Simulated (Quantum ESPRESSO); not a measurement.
**InPt under changes of volume**

One of the cells (18.774 Å³/atom); the others are scaled copies at fixed shape and fractional positions:

```
Pt In
1.0
     1.58244    0.91362    4.32863
    -1.58244    0.91362    4.32863
     0.00000   -1.82725    4.32863
Pt In
1 1
Direct
  0.00000 0.00000 0.00000
  0.50000 0.50000 0.50000
```

The cell comes from a database or a generator and needn't be the stable form of this composition.

```yaml
Program: Quantum ESPRESSO 7.5
Functional: PBE
Potentials_or_basis: SSSP 1.3 efficiency PBE
Cutoff: 748 eV
Density_cutoff: 5987 eV
k_mesh: 10 × 10 × 10
Occupations: fermi-dirac, width 0.05 eV
Spin: no spin polarisation
```

```tsv
volume (Å³/atom)	energy over the lowest point (meV/atom)	pressure (GPa)
17.648	28.40	9.0
18.023	11.39	5.4
18.399	2.24	2.3
18.774	0.00	-0.5
19.150	3.84	-2.9
19.525	13.00	-5.0
19.901	?	?
```

Question: What does the run at 19.901 Å³/atom give?

Answer: Energy over the lowest point 26.81 meV/atom; pressure -6.9 GPa.

Worked out: A Birch-Murnaghan fit of order 3 (a polynomial in V^(-2/3)) to the other rows has its minimum at 18.72 Å³/atom with B0 = V·E''(V) = 132 GPa and B' = 5.5 at fixed shape and positions, which overstates the stiffness. It gives 26.86 meV/atom at 19.901 Å³/atom, against the run's 26.81, and -dE/dV = -6.8 GPa, against -6.9.

Energies are extrapolated to zero smearing.

Timing: 7 timed runs behind this (PBE single point; inputs of 2 atoms) needed 1.9 to 2.3 min of wall time each (median 2.1 min), on 2 MPI ranks of Intel Xeon Platinum 8259CL (Skylake/Cascade Lake). Launch command: `OMP_NUM_THREADS=1 mpirun -n 2 pw.x -nk 2 -in pw.in > pw.out`. The hosts were shared with other jobs.
